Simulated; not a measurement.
**Mg3Si2H4O9: ¹⁷O NMR of the central transition**

Cell: a Materials Project structure (computed, not necessarily an observed phase), taken as it stands.

```cif
data_Mg3Si2H4O9
_symmetry_space_group_name_H-M 'P31m'
_symmetry_Int_Tables_number 157
_cell_length_a 5.3714
_cell_length_b 5.3714
_cell_length_c 7.3776
_cell_angle_alpha 90.000
_cell_angle_beta 90.000
_cell_angle_gamma 120.000
loop_
_atom_site_label
_atom_site_type_symbol
_atom_site_symmetry_multiplicity
_atom_site_Wyckoff_symbol
_atom_site_fract_x
_atom_site_fract_y
_atom_site_fract_z
Mg Mg 3 c 0.3314 0.0000 0.4588
Si Si 2 b 0.3333 0.6667 0.0772
H6 H 1 a 0.0000 0.0000 0.1770
H7 H 3 c 0.3495 0.3495 0.7228
O10 O 1 a 0.0000 0.0000 0.3081
O11 O 2 b 0.3333 0.6667 0.2954
O13 O 3 c 0.5114 0.0000 0.9941
O16 O 3 c 0.6646 0.0000 0.5915
```

One atom of each set is listed.

The numbers come from a DFT calculation (r2SCAN, plane waves and PAW, scalar-relativistic, 500 eV cutoff, Γ-centred 5×5×3 k-points, Fermi–Dirac smearing 0.02 eV).

¹⁷O has I = 5/2 and Q = -25.58 mb (Pyykkö 2018); at 16.4 T its Larmor frequency is ν₀ = 94.7 MHz. Only the quadrupole interaction is simulated: positions count from each site's isotropic chemical shift, and J coupling is left out, as are shift anisotropy and dipolar coupling, which fast spinning averages.

Question: Give C_Q, η, the quadrupolar product P_Q = |C_Q|(1 + η²/3)^½, the second-order isotropic shift and the breadth of the pattern (fast magic-angle spinning) for each O site.

Answer: 

```tsv
site	first shell	C_Q (MHz)	η	P_Q (MHz)	δ_QIS (ppm)	breadth (kHz)
O10	1 H at 0.97 Å, 3 Mg at 2.10 Å	-8.89	0.00	8.89	-52.9	10.7
O11	1 Si at 1.61 Å, 3 Mg at 2.16 Å	-3.28	0.00	3.28	-7.20	1.46
O13	2 Si at 1.67 Å, angle 137°	-5.93	0.25	5.99	-24.0	5.18
O16	1 H at 0.97 Å, 3 Mg at 2.04 Å	-8.17	0.01	8.17	-44.6	9.07
```

δ_QIS = −(ν_Q²/30ν₀²)[I(I+1) − 3/4](1 + η²/3) × 10⁶ ppm with ν_Q = 3|C_Q|/[2I(2I−1)]; it falls as 1/B₀² in ppm, and the breadth as 1/B₀ in kHz.

An axis of threefold or higher order runs through O10 and O11, so V_zz lies along it and η is zero. At O13 V_zz runs parallel to the line that joins its two neighbours (within 1°). At O16 V_zz points along its shortest bond, to H (within 1°).

At this cell the principal stresses reach 6 GPa in size with r2SCAN, which can matter for small gradients. The largest force is 0.6 eV/Å, so the atoms aren't at the calculated equilibrium and relaxing them would move these values.

The run behind this (18 atoms in its input) took 47 s of wall time on one thread of Arm Neoverse V1. The command was `dft run input.yaml --threads 1 --pin off --max-ram 2560MiB --backend cpu --events-out ev --progress --plain --runs-dir out`. The host was shared, and the program was a development build.
